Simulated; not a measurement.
# SiO$_{2}$ (C222_1) under several functionals

Plane-wave DFT with scalar-relativistic PAW potentials. The same structure was relaxed (cell and atoms, symmetry kept) in separate runs at each level. This form isn't the usual stable structure of the compound. No spin polarisation.

```csv
level,cutoff (eV),k mesh,V (Å³/atom),a (Å),b (Å),c (Å),gap (eV),B0 (GPa)
LDA,420,6×4×6,14.609,4.897,8.805,8.132,5.55,–
r2SCAN,500,6×4×6,14.849,4.928,8.817,8.202,6.34,–
PBEsol,420,6×4×6,15.302,4.992,8.839,8.324,5.59,–
```

Problem. Where does PBE (420 eV, k mesh 6×4×6) fall?

Solution. V (Å³/atom) 15.726, a (Å) 5.047, b (Å) 8.898, c (Å) 8.404, gap (eV) 5.51, B0 (GPa) 19. Its volume is the largest of the set. The usual order of volumes, LDA < PBEsol < PBE, holds here (14.609, 15.302, 15.726 Å³/atom). As a rule LDA overbinds; PBEsol, built on the gradient expansion of slowly varying densities, lies between LDA and PBE; PBE's stronger gradient term for exchange weakens bonds. r2SCAN lies 5.6 % under PBE in volume. Each gap belongs to its own cell, so it mixes the functional's effect with that of the volume; gaps are the least found on the k mesh or on a band path.

Run times: 8 of the runs behind this (inputs of 12 atoms) took 41 s to 8.7 min of wall time each (median 84 s), on 2 threads of various AMD EPYC, Arm Neoverse and Intel Xeon processors. Among them: LDA cell relaxation, 41 s; PBE cell relaxation, 8.7 min. Each time covers all that its run computed. The hosts were shared with other jobs. The program was a development build.
